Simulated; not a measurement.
## ZrO2 (Fm-3m), generalised stacking fault

Theory: DFT PBE, scalar-relativistic, plane waves, PAW. Settings: plane waves to 420 eV, k-mesh 7×7×3 (Γ-centred), Gaussian smearing 0.05 eV. No spin polarisation. Energies are free energies at this smearing, counted from the undisturbed cell; pressure is positive in compression.

The undisturbed cell (relaxed at this level; this fluorite-type form isn't the usual structure):

```
Zr O
1.0
     2.55790   -2.55790    0.00000
     2.55790    0.00000   -2.55790
     5.11580    5.11580    5.11580
Zr O
3 6
Direct
  0.00000 0.00000 0.83335
  0.33333 0.33333 0.50002
  0.66667 0.66667 0.16668
  0.66667 0.66667 0.41668
  0.00000 0.00000 0.08335
  0.33333 0.33333 0.75002
  0.66667 0.66667 0.91668
  0.00000 0.00000 0.58335
  0.33333 0.33333 0.25002
```

The cut lies on the cell's a–b face, a (1 1 1) plane (indices in the standard cell, whose axes needn't be the Cartesian ones shown) of area 11.33 Å², between layers 1.48 Å apart. Vector c is tilted by f times 1·a + 0·b (length 3.617 Å) with the atoms' Cartesian places fixed: one unrelaxed fault a cell.

```csv
f,γ (mJ/m²),"shear traction, the slope of γ along the slip (GPa)"
0.0000,0,0.0
0.1000,447,24.7
0.2000,1760,46.8
0.3000,3677,55.9
0.4000,5507,40.8
0.5000,6310,0.0
```

By symmetry 0.6000 repeats 0.4000, 0.8000 repeats 0.2000, 0.7000 repeats 0.3000, 0.9000 repeats 0.1000 in energy, with the opposite slope along the path.

Cost: 6 runs of about 3.3 core-minutes in all, on Arm Neoverse N1 (shared hosts).